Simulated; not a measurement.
**Point defect: As on a Se site in WSe2**

Computed with DFT PBE+D3(BJ), scalar-relativistic, plane waves, PAW. Run with 420 eV cutoff, 3×3×2 k-mesh, shifted by half a step, Gaussian smearing of 0.01 eV, collinear spin in charge 0 alone.

Host crystal, relaxed:

```yaml
crystal:
  lattice:
    - [3.27904, 0.00000, 0.00000]
    - [-1.63952, 2.83973, 0.00000]
    - [0.00000, 0.00000, 12.79282]
  atoms:
    - { symbol: W, position: [0.66667, 0.33333, 0.25002] }
    - { symbol: W, position: [0.33333, 0.66667, 0.74998] }
    - { symbol: Se, position: [0.33333, 0.66667, 0.38168] }
    - { symbol: Se, position: [0.66667, 0.33333, 0.88164] }
    - { symbol: Se, position: [0.33333, 0.66667, 0.11836] }
    - { symbol: Se, position: [0.66667, 0.33333, 0.61832] }
```

Supercell of 24 atoms, rows in host cell vectors: 2 0 0; -2 -2 0; 0 0 -1. Atoms relax at the host's cell from a start displaced at random by 0.05 Å near the defect, so other minima may exist. The cell is small, so energies carry finite-size errors of tenths of an eV. The host's Kohn–Sham gap is 0.87 eV.

Spin-orbit coupling is left out, which matters for the bands and energies of heavy elements.

Defect: As on a Se site at (0.333, 0.667, 0.382) of the host cell, charge -1.

(1) Give the relaxed supercell.

Results:

(1)
```
W As Se
1.0
     6.55808    0.00000    0.00000
    -3.27904   -5.67946    0.00000
     0.00000    0.00000  -12.79282
W As Se
8 1 15
Direct
  0.16295 0.33208 0.74998
  0.66680 0.33209 0.74998
  0.16551 0.83337 0.74987
  0.66679 0.83592 0.74998
  0.83222 0.16672 0.25131
  0.33244 0.16716 0.25104
  0.83177 0.66649 0.25105
  0.33244 0.66649 0.25105
  0.83218 0.16669 0.61452
  0.33257 0.16747 0.61872
  0.83141 0.66631 0.61872
  0.33256 0.66632 0.61872
  0.16536 0.33329 0.11913
  0.66564 0.33329 0.11913
  0.16555 0.83338 0.11928
  0.66564 0.83357 0.11913
  0.83218 0.16670 0.88184
  0.33164 0.16562 0.88131
  0.83327 0.66724 0.88131
  0.33164 0.66723 0.88130
  0.16526 0.33324 0.38351
  0.66570 0.33323 0.38351
  0.16555 0.83338 0.38291
  0.66569 0.83368 0.38351
```
Around the defect: 3 W at 2.56 Å. The run ended with a moment of 0.00 μB (no spin polarisation).

Wall-clock times with 24 atoms in the input, where recorded: PBE+D3(BJ) single point, 4.4 s; PBE+D3(BJ) relaxation (3 runs), 77 s to 4.1 min each. They ran on 4 threads of Intel Xeon 6975P-C (Granite Rapids). Launch command: `dft run input.yaml --threads 4 --pin off --max-ram 10240MiB --backend cpu --events-out ev --progress --plain --runs-dir out`. This isn't a like-for-like benchmark. The machines were shared, so the times are rough. The program was a development build.
